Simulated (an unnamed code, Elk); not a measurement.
**Core levels of Bi2Se3**

```
CELL_PARAMETERS angstrom
2.07150 1.19598 9.54533
-2.07150 1.19598 9.54533
0.00000 -2.39196 9.54533
ATOMIC_POSITIONS crystal
Bi 0.40080 0.40080 0.40080
Bi 0.59920 0.59920 0.59920
Se 0.00000 0.00000 0.00000
Se 0.21170 0.21170 0.21170
Se 0.78830 0.78830 0.78830
```

Atom numbers follow the list: Bi1, Bi2, Se3, Se4, Se5.

The cell is COD entry 9011965, as deposited and not checked against the literature; nothing was relaxed.

Theory: DFT, PBE, all-electron APW+lo, Dirac cores, scalar-relativistic bands (Elk 11.2.3 with local patches).

Sampling and basis: a Γ-centred 6×6×6 k mesh, Fermi–Dirac smearing of 0.0136 eV, R·Kmax = 8 on the mean sphere radius, lmax = 10, no spin polarisation; the unnamed code's LAPW agrees with Elk's plain run of this crystal within 0.15 eV in the gap (where the two part, Elk's levels and gaps are left out).

Levels are Kohn–Sham eigenvalues in eV below the valence-band top. Cores are solved by the Dirac equation on point nuclei, without Breit or QED terms; the bands are scalar-relativistic. These are initial-state values: measured binding energies are usually larger (except deep s levels of the heaviest atoms), while splittings and shifts carry over better.

Bi1 (sphere radius 2.67 bohr, 80.74 e inside): 1s 90519.1, 2s 16245.6, 2p1/2 15605.8, 2p3/2 13285.6, 3s 3917.9, 3p1/2 3629.4, 3p3/2 3109.9, 3d3/2 2638.4, 3d5/2 2528.3, 4s 896.18, 4p1/2 770.81, 4p3/2 642.78, 4d3/2 439.22, 4d5/2 415.33, 4f5/2 151.20, 4f7/2 145.71, 5s 153.35, 5p1/2 109.93, 5p3/2 85.30
Se3 (sphere radius 2.29 bohr, 32.15 e inside): 1s 12495.2, 2s 1600.60, 2p1/2 1435.26, 2p3/2 1393.49, 3s 207.54, 3p1/2 151.01, 3p3/2 145.14
Se4 (sphere radius 2.29 bohr, 32.11 e inside): 1s 12495.3, 2s 1600.75, 2p1/2 1435.41, 2p3/2 1393.65, 3s 207.69, 3p1/2 151.16, 3p3/2 145.29

What are the spin–orbit splittings of the core shells of Se4?

2p 41.8 eV, 3p 5.9 eV.

Shifts from these values (positive: deeper below the valence-band top) under changes of the run:

```tsv
change	Bi1 1s (eV)	Bi1 5p3/2 (eV)	Se3 1s (eV)	Se3 3p3/2 (eV)	Se4 1s (eV)	Se4 3p3/2 (eV)
volume scaled by 0.96	+0.04	+0.06	+0.12	+0.14	+0.10	+0.12
volume scaled by 0.99	+0.01	+0.01	+0.03	+0.03	+0.02	+0.03
volume scaled by 1.02	-0.02	-0.02	-0.06	-0.06	-0.05	-0.05
volume scaled by 1.06	-0.04	-0.07	-0.16	-0.18	-0.13	-0.15
volume scaled by 0.94	+0.06	+0.09	+0.19	+0.21	+0.16	+0.18
volume scaled by 0.98	+0.02	+0.03	+0.06	+0.07	+0.05	+0.06
volume scaled by 1.01	-0.01	-0.01	-0.03	-0.03	-0.02	-0.03
volume scaled by 1.04	-0.03	-0.05	-0.11	-0.12	-0.09	-0.10
```

Wall time with 5 atoms in the input: unnamed code, 2.4 min, on 2 threads of Arm Neoverse V1. The hosts were shared with other jobs. The unnamed code was a development build.
